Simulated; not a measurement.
## LiScS₂ under strains and displacements

Computed with an electronic-structure code, DFT PBE, scalar-relativistic, plane waves, PAW.

Settings: cutoff 420 eV, Γ-centred mesh 9×9×9 on the computed 4-atom cell, Gaussian smearing of 0.02 eV; no spin polarisation.

Reference cell:

```yaml
crystal:
  lattice:
    - [1.84544, 1.06547, 6.04889]
    - [-1.84544, 1.06547, 6.04889]
    - [0.00000, -2.13093, 6.04889]
  atoms:
    - { symbol: Li, position: [0.00000, 0.00000, 0.00000] }
    - { symbol: Sc, position: [0.50000, 0.50000, 0.50000] }
    - { symbol: S, position: [0.75278, 0.75278, 0.75278] }
    - { symbol: S, position: [0.24722, 0.24722, 0.24722] }
```

Each variant moves atoms of this cell by the vectors given, if any (Å), and then applies a symmetric strain (tensor components, Cartesian axes). The reference cell isn't relaxed at this level. Energies are per atom at zero smearing, counted from the lowest variant. Pressure is positive in compression.

1. strain (xx yy zz yz xz xy, %) 3.27 3.27 1.77 0.00 0.00 0.00; moves: S3 (0.000, 0.000, 0.354); S4 (0.000, 0.000, -0.354)
2. strain (xx yy zz yz xz xy, %) 2.30 2.30 8.30 0.00 0.00 0.00; moves: S3 (0.000, 0.000, -0.042); S4 (0.000, 0.000, 0.042)
3. strain (xx yy zz yz xz xy, %) 3.67 3.44 2.80 -0.31 0.03 0.09; moves: Li1 (-0.109, 0.072, 0.094); Sc2 (0.050, 0.031, 0.060); S3 (0.057, -0.184, -0.052); S4 (0.003, 0.080, -0.103)
4. strain (xx yy zz yz xz xy, %) -1.67 -2.21 -0.39 -2.31 4.00 -0.47; moves: S3 (-0.181, 0.104, -0.039); S4 (0.181, -0.104, 0.039)
5. strain (xx yy zz yz xz xy, %) 5.62 5.62 -0.38 0.00 0.00 0.00; moves: S3 (0.000, 0.000, -0.042); S4 (0.000, 0.000, 0.042)
6. strain (xx yy zz yz xz xy, %) -1.97 -0.92 -0.86 0.72 2.00 0.91; moves: Li1 (-0.003, 0.053, -0.045); Sc2 (0.027, 0.005, 0.060); S3 (-0.004, -0.040, 0.030); S4 (-0.020, -0.018, -0.045)
7. strain (xx yy zz yz xz xy, %) 6.09 -1.33 1.52 -3.37 1.51 2.85; moves: Li1 (-0.028, 0.011, 0.075); Sc2 (-0.061, 0.007, 0.044); S3 (0.029, -0.095, -0.082); S4 (0.060, 0.078, -0.037)

| result | ΔE (meV/atom) | P (GPa) | largest force (eV/Å) | gap on mesh (eV) |
| --- | --- | --- | --- | --- |
| A | 142.1 | 7.10 | 2.32 | 0.92 |
| B | 206.9 | 6.42 | 2.95 | 2.13 |
| C | 52.4 | -7.72 | 1.21 | 1.33 |
| D | 0.0 | 5.20 | 1.04 | 1.43 |
| E | 36.8 | -2.86 | 1.12 | 1.25 |
| F | 33.0 | -7.09 | 0.80 | 1.35 |
| G | 31.2 | -3.95 | 0.91 | 1.60 |

(1) Which variant gave which result?

An odd mesh misses points on the zone edge, so a gap read on it can be too wide.

Answers

(1) A is 4, B is 1, C is 2, D is 6, E is 7, F is 5, G is 3.

Run times: 7 timed runs behind this (PBE single point; inputs of 4 atoms) needed 6.5 to 52 s of wall time each (median 26 s), on one thread (processor not recorded). Launch command: `dft run input.yaml --threads 1 --pin off --max-ram 1331MiB --backend cpu --events-out ev --progress --plain --runs-dir out`. The program was a development build.
